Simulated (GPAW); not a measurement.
# AlAs (F-43m) in GPAW: notebook, part 2 of 2

GPAW 26.7.0.

### Step 3. G0W0 quasiparticle levels, PBEsol

run.py

```python
import json
import numpy as np
from ase import Atoms
from ase.dft.bandgap import bandgap
from ase.io import write
from gpaw import GPAW, PW, setup_paths
from gpaw.response.g0w0 import G0W0

setup_paths.insert(0, '.')

atoms = Atoms(['As', 'Al'],
              cell=[[0.0, 2.8304, 2.8304],
                    [2.8304, 0.0, 2.8304],
                    [2.8304, 2.8304, 0.0]],
              scaled_positions=[[0.75, 0.75, 0.75],
                                [0.0, 0.0, 0.0]],
              pbc=True)

calc = GPAW(mode=PW(500),
            xc='PBEsol',
            kpts={'size': (4, 4, 4), 'gamma': True},
            occupations={'name': 'fermi-dirac', 'width': 0.001},
            nbands=11,
            convergence={'density': 1e-06},
            maxiter=150,
            txt='gpaw.txt')
atoms.calc = calc
energy = atoms.get_potential_energy()
calc.write('gs.gpw')
write('result.traj', atoms)
print(f'Energy: {energy:.6f} eV')
print('Fermi level:', round(calc.get_fermi_level(), 4), 'eV')
print(f'Gap: {bandgap(calc)[0]:.4f} eV, direct: {bandgap(calc, direct=True)[0]:.4f} eV')

calc.diagonalize_full_hamiltonian(nbands=295)
calc.write('full.gpw', mode='all')

ibz = calc.get_ibz_k_points()
kpts = list(range(len(ibz)))
gw = G0W0(calc='full.gpw',
          filename='gw',
          ecut=200,
          ecut_extrapolation=False,
          relbands=(-2, 2),
          kpts=kpts,
          integrate_gamma='reciprocal',
          nbands=291,
          frequencies={'type': 'nonlinear', 'domega0': 0.05, 'omega2': 10},
          eta=0.1)
gw.calculate()
results = {mode: {key: np.asarray(r[key]).tolist() for key in ['f', 'eps', 'vxc', 'exx', 'sigma', 'Z', 'qp', 'sigma_eskn']}
           for mode, r in gw.all_results.items()}
json.dump({'kpts': ibz[kpts].tolist(), 'results': results}, open('gw.json', 'w'))
for mode, r in results.items():
    f, qp = np.array(r['f']), np.array(r['qp'])
    print(mode, 'quasiparticle energies (eV):')
    print(qp.round(3))
    print(mode, 'gap:', round(qp[f < 0.5].min() - qp[f > 0.5].max(), 4), 'eV')
```

Potentials or basis: PAW data sets generated in the run's folder for this functional, pw.

Command:

```bash
> gpaw-setup -x -f PBEsol Al As
> OMP_NUM_THREADS=1 python run.py
```

gpaw.txt:

```text
__  _  _
 | _ |_)|_||  |
 |__||  | ||/\| - 26.7.0

Input parameters:
  mode=PW(ecut=500.0),
  convergence={'density': 1e-06},
  kpts=MonkhorstPack(size=(4, 4, 4), gamma=True),
  maxiter=150,
  nbands=11,
  occupations=Occupations(name='fermi-dirac', width=0.001),
  xc=XC(name='PBEsol')

Diagonalizing LCAO Hamiltonian
Converting LCAO to pw mode

                    As

       Al

Atoms  # Å, Bohr magnetons
|   | symbol |        x |        y |        z |    initial magnetic moments |
|---|--------|----------|----------|----------|-----------------------------|
| 0 |     As | 4.245600 | 4.245600 | 4.245600 | ( 0.0000,  0.0000,  0.0000) |
| 1 |     Al | 0.000000 | 0.000000 | 0.000000 | ( 0.0000,  0.0000,  0.0000) |

Unit cell  # Å
| periodic |        x |        y |        z |  lengths |    angles |
|----------|----------|----------|----------|----------|-----------|
|      yes | 0.000000 | 2.830400 | 2.830400 | 4.002790 | 60.000000 |
|      yes | 2.830400 | 0.000000 | 2.830400 | 4.002790 | 60.000000 |
|      yes | 2.830400 | 2.830400 | 0.000000 | 4.002790 | 60.000000 |

Number of symmetries: 24
Symmetry operations  # r_c * U_cc + t_c -> r_c
|    | kind |            matrix            |
|----|------|------------------------------|
|  0 |  E   |  1, 0, 0,  0, 1, 0,  0, 0, 1 |
|  1 |  σ   |  1, 0, 0,  0, 0, 1,  0, 1, 0 |
|  2 |  σ   |  1, 0,-1,  0, 1,-1,  0, 0,-1 |
|  3 |  C3  |  1, 0,-1,  0, 0,-1,  0, 1,-1 |
|  4 |  C3  |  1,-1, 0,  0,-1, 1,  0,-1, 0 |
[... 124 lines left out ...]

occupation numbers:
  Fermi-Dirac:
    width: 0.0010  # eV

poisson solver:
  ecut: 4000.0  # eV

xc functional:
  name: PBEsol with 2 nearest neighbor stencil

convergence criteria:
- Maximum integral of absolute [dens]ity change: 1e-06 electrons / valence electron
- Maximum [total energy] change in last 3 cyles: 0.0005 eV / valence electron
- Maximum integral of absolute [eigenst]ate change: 4e-08 eV^2 / valence electron
maximum number of iterations: 150

SCF iterations
|iter     | |      energy | eigst |  dens |
|---------|-|-------------|-------|-------|
|iter:   1| |  -10.106355 | -0.44 |       |
|iter:   2| |  -10.075292 | -2.71 | -0.82 |
|iter:   3| |   -9.925993 | -2.06 | -0.85 |
|iter:   4| |   -9.924433 | -3.51 | -1.48 |
|iter:   5| |   -9.924354c| -4.63 | -2.04 |
|iter:   6| |   -9.924350c| -6.18 | -2.85 |
|iter:   7| |   -9.924350c| -7.85c| -3.82 |
|iter:   8| |   -9.924350c| -7.48c| -4.23 |
|iter:   9| |   -9.924350c| -8.96c| -5.39 |
|iter:  10| |   -9.924350c| -9.64c| -5.90 |
|iter:  11| |   -9.924350c|-10.38c| -6.69c|

Converged in 11 steps
Energy contributions relative to reference atoms: (reference = -68049.570806)

Energy contributions:
  Kinetic:          19.340112
  Coulomb:         -17.054198
  Zero:             -0.016969
  External:          0.000000
  Xc:              -12.193296
  Entropy:          -0.000000
  Spinorbit:         0.000000
  ----------------------------
  Free energy:      -9.924350
  Extrapolated:     -9.924350

dipole moment: (-6.388981, -6.388981, -6.388981)  # |e|*Ang

Fermi level: 4.994
Eigenvalues  # (at kpt = [0.000, 0.000, 0.000])
| band index |      eig [eV] | occ [0-2] |
|------------|---------------|-----------|
|          0 |        -7.628 |     2.000 |
|          1 |         4.258 |     2.000 |
|          2 |         4.258 |     2.000 |
|          3 |         4.258 |     2.000 |
|          4 |         6.223 |     0.000 |
|          5 |         8.493 |     0.000 |
|          6 |         8.493 |     0.000 |
|          7 |         8.493 |     0.000 |
|          8 |        12.982 |     0.000 |
|          9 |        13.252 |     0.000 |
|         10 |        13.252 |     0.000 |

Gap: 1.288 eV
Transition (v -> c):
  (s=0, k=0, n=3, [0.00, 0.00, 0.00]) -> (s=0, k=5, n=4, [0.50, 0.50, 0.00])
Direct/indirect transitions are different
Direct gap: 1.964 eV
Transition at: (s=0, k=0, n=3, [0.00, 0.00, 0.00])
# Writing to gs.gpw (mode='')

Matrix size: 1174x1174
# Writing to full.gpw (mode='all')
```

stdout:

```text
Energy: -9.924350 eV
Fermi level: 4.9943 eV
Gap: 1.2880 eV, direct: 1.9644 eV
IBZ(<points: 8, symmetries: 24>)
Occupied bands: 4
Calculating eigenvalues:
  k-points: 8
  Bands: 2-5 (inclusive)
HSE06-eigenvalue shifts:
  min: -2.977 eV
  ave: 1.061 eV
  max: 5.151 eV
GW quasiparticle energies (eV):
[[[ 3.483  3.483  6.833  8.889]
  [ 2.068  2.067  7.054  8.352]
  [ 2.983  2.983  7.274  9.507]
  [ 0.138  0.522  8.771 10.37 ]
  [ 0.473  2.564  7.98  10.319]
  [ 1.165  1.165  5.815  6.766]
  [ 0.638  1.771  7.031  9.752]
  [ 2.604  2.604  6.754  9.24 ]]]
GW gap: 2.332 eV
```

What came out:

- Free energy: -9.9244 eV
- Band gap on the k mesh, mean-field level: 1.29 eV, indirect (least direct gap 1.96 eV)
- Quasiparticle gap: 2.33 eV
- Least direct quasiparticle gap: 3.35 eV

Caveat: the k mesh is coarse (spacing up to 0.48 Å⁻¹), so the values aren't converged; on this mesh the treatment of q = 0 moves the result by about a tenth of an eV; the long-wavelength limit can be off by a per cent or two.

### Step 4. Optical spectrum by the Bethe-Salpeter equation, PBEsol

run.py

```python
import numpy as np
from ase import Atoms
from ase.dft.bandgap import bandgap
from ase.io import write
from gpaw import GPAW, PW, setup_paths
from gpaw.response.bse import BSE

setup_paths.insert(0, '.')

atoms = Atoms(['As', 'Al'],
              cell=[[0.0, 2.8304, 2.8304],
                    [2.8304, 0.0, 2.8304],
                    [2.8304, 2.8304, 0.0]],
              scaled_positions=[[0.75, 0.75, 0.75],
                                [0.0, 0.0, 0.0]],
              pbc=True)

calc = GPAW(mode=PW(500),
            xc='PBEsol',
            kpts={'size': (7, 7, 7), 'gamma': True},
            occupations={'name': 'fermi-dirac', 'width': 0.001},
            nbands=11,
            convergence={'density': 1e-06},
            maxiter=150,
            txt='gpaw.txt')
atoms.calc = calc
energy = atoms.get_potential_energy()
calc.write('gs.gpw')
write('result.traj', atoms)
print(f'Energy: {energy:.6f} eV')
print('Fermi level:', round(calc.get_fermi_level(), 4), 'eV')
print(f'Gap: {bandgap(calc)[0]:.4f} eV, direct: {bandgap(calc, direct=True)[0]:.4f} eV')

dense = calc.fixed_density(kpts={'size': (8, 8, 8), 'gamma': True},
                           nbands=50, convergence={'bands': 44},
                           update_fermi_level=True, txt='dense.txt')
dense.write('dense.gpw', mode='all')
gap = bandgap(dense, direct=True)[0]
print(f'Direct gap on the dense mesh: {gap:.4f} eV')

bse = BSE('dense.gpw',
          ecut=40,
          valence_bands=range(2, 4),
          conduction_bands=range(4, 6),
          nbands=44,
          mode='BSE',
          integrate_gamma='sphere',
          direction=0,
          txt='bse.txt',
          eshift=1.39)
bse.get_dielectric_function(w_w=np.linspace(0, 12, 241), eta=0.1, filename='bse.csv', write_eig='eig.dat')
_, energies, weights = np.loadtxt('eig.dat', unpack=True)
bright = energies[weights > 1e-3 * weights.max()]
print(f'Lowest exciton {energies.min():.4f} eV, lowest bright one {bright.min():.4f} eV')
```

Potentials or basis: PAW data sets generated in the run's folder for this functional, pw.

Command:

```bash
> gpaw-setup -f PBEsol Al As
> OMP_NUM_THREADS=1 python run.py
```

gpaw.txt:

```text
__  _  _
 | _ |_)|_||  |
 |__||  | ||/\| - 26.7.0

Input parameters:
  mode=PW(ecut=500.0),
  convergence={'density': 1e-06},
  kpts=MonkhorstPack(size=(7, 7, 7), gamma=True),
  maxiter=150,
  nbands=11,
  occupations=Occupations(name='fermi-dirac', width=0.001),
  xc=XC(name='PBEsol')

Diagonalizing LCAO Hamiltonian
Converting LCAO to pw mode

                    As

       Al

Atoms  # Å, Bohr magnetons
|   | symbol |        x |        y |        z |    initial magnetic moments |
|---|--------|----------|----------|----------|-----------------------------|
| 0 |     As | 4.245600 | 4.245600 | 4.245600 | ( 0.0000,  0.0000,  0.0000) |
| 1 |     Al | 0.000000 | 0.000000 | 0.000000 | ( 0.0000,  0.0000,  0.0000) |

Unit cell  # Å
| periodic |        x |        y |        z |  lengths |    angles |
[... 163 lines left out ...]
|iter:   2| |  -10.175147 | -2.68 | -0.83 |
|iter:   3| |  -10.044455 | -2.09 | -0.86 |
|iter:   4| |  -10.042871 | -3.52 | -1.49 |
|iter:   5| |  -10.042772c| -4.64 | -2.06 |
|iter:   6| |  -10.042771c| -6.17 | -2.87 |
|iter:   7| |  -10.042771c| -7.80c| -3.79 |
|iter:   8| |  -10.042771c| -8.81c| -4.19 |
|iter:   9| |  -10.042771c| -9.52c| -5.34 |
|iter:  10| |  -10.042771c|-10.03c| -5.82 |
|iter:  11| |  -10.042771c|-11.07c| -6.96c|

Converged in 11 steps
Energy contributions relative to reference atoms: (reference = -68049.570806)

Energy contributions:
  Kinetic:          19.066628
  Coulomb:         -17.009387
  Zero:             -0.017312
  External:          0.000000
  Xc:              -12.082701
  Entropy:          -0.000000
  Spinorbit:         0.000000
  ----------------------------
  Free energy:     -10.042771
  Extrapolated:    -10.042771

dipole moment: (-6.363133, -6.363133, -6.363133)  # |e|*Ang

Fermi level: 4.994
Eigenvalues  # (at kpt = [0.000, 0.000, 0.000])
| band index |      eig [eV] | occ [0-2] |
|------------|---------------|-----------|
|          0 |        -7.666 |     2.000 |
|          1 |         4.218 |     2.000 |
|          2 |         4.218 |     2.000 |
|          3 |         4.218 |     2.000 |
|          4 |         6.194 |     0.000 |
|          5 |         8.483 |     0.000 |
|          6 |         8.483 |     0.000 |
|          7 |         8.483 |     0.000 |
|          8 |        12.967 |     0.000 |
|          9 |        13.239 |     0.000 |
|         10 |        13.239 |     0.000 |

Gap: 1.433 eV
Transition (v -> c):
  (s=0, k=0, n=3, [0.00, 0.00, 0.00]) -> (s=0, k=16, n=4, [0.43, 0.43, 0.00])
Direct/indirect transitions are different
Direct gap: 1.975 eV
Transition at: (s=0, k=0, n=3, [0.00, 0.00, 0.00])
# Writing to gs.gpw (mode='')
```

stdout:

```text
Energy: -10.042771 eV
Fermi level: 4.9943 eV
Gap: 1.4333 eV, direct: 1.9752 eV
Direct gap on the dense mesh: 1.9752 eV
Lowest exciton 3.2323 eV, lowest bright one 3.2323 eV
```

Results:

```yaml
Free_energy: -10.0428 eV
Band_gap_on_the_k_mesh_mean-field_level: 1.43 eV, indirect (least direct gap 1.98 eV)
Exciton_binding_energy: 0.13 eV
```

Lowest exciton energies (eV): 3.23, 3.23, 4.09, 4.09, 4.09, 4.14, 4.14, 4.14

Caveat: the band lists can cut through equal levels, which moves peak heights; on so coarse a mesh excitons come out too strongly bound; on this mesh the treatment of q = 0 moves the result by about a tenth of an eV; the long-wavelength limit can be off by a per cent or two; the static dielectric constant lacks the antiresonant part and is too small; spectra need much finer meshes, so this one isn't converged. A k mesh can miss the band edges.
